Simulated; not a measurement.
# CaCo₂As₂: experiment and calculation

**Experimental background.**

“Crystallographic, Electronic, Thermal and Magnetic Properties of Single-Crystal SrCo2As2”, 2013, arxiv:1306.5222 quotes, for a bulk crystal of CaCo2As2: lattice constant a 3.9831 ± 0.0002 Å; lattice constant c 10.2732 ± 0.0006 Å.

The runs below are set against these values where they give the same quantity.

Level of theory: DFT PBE, scalar-relativistic, plane waves, PAW.

Settings: cutoff 420 eV, Γ-centred mesh 12×12×12 on the computed 5-atom cell, Gaussian smearing of 0.10 eV; collinear spin from starting moments 0 0.73 0.73 0 0 μB.

Relaxed structure, symmetry kept:

```
CELL_PARAMETERS angstrom
-2.00751 2.00751 5.12834
2.00751 -2.00751 5.12834
2.00751 2.00751 -5.12834
ATOMIC_POSITIONS crystal
Ca 0.00000 0.00000 0.00000
Co 0.75000 0.25000 0.50000
Co 0.25000 0.75000 0.50000
As 0.36498 0.36498 0.00000
As 0.63502 0.63502 0.00000
```

```
Space group                                                       : I4/mmm (No. 139)
Volume per atom                                                   : 16.53 Å³
Formation energy from the elements' standard states (uncorrected) : -0.600 eV/atom
Kohn–Sham band gap                                                : none (metal)
Density of states at the Fermi level                              : 2.75 states/eV per cell
Löwdin character within 0.5 eV of the Fermi level                 : Co 3d 63 %, As 4p 22 %, unprojected 10 %
Bader charges (e)                                                 : Ca (1 in the cell) 1.36, Co (2 in the cell) -0.03, As (2 in the cell) -0.65
Total moment                                                      : 1.34 μB per cell
Site moments (μB; atoms counted from 1 over the whole cell)       : Co (atom 2) 0.66, Co (atom 3) 0.66
```

Only this magnetic start was tried.

Measured lattice constant a of CaCo2As2: 3.9831 Å (quoted in the paper above). This calculation gives 4.015 Å (+0.8 %). A measured lattice constant c of CaCo2As2 is 10.2732 Å (quoted in the paper above); the calculated 10.257 Å misses it by -0.2 %. 2 values of this kind are on record (10.27 to 10.2732 Å); this one was drawn at random, those with a stated uncertainty first. The calculation is for 0 K without zero-point motion.

Time and hardware: 4 timed runs behind this needed 4 s to 3.1 min of wall time each, on 1 to 2 threads of Arm Neoverse V1 (where recorded). Launch command of the longest: `dft run input.yaml --threads 2 --pin off --max-ram 5120MiB --backend cpu --events-out ev --progress --plain --runs-dir out`. Some hosts were shared, and the program was a development build.
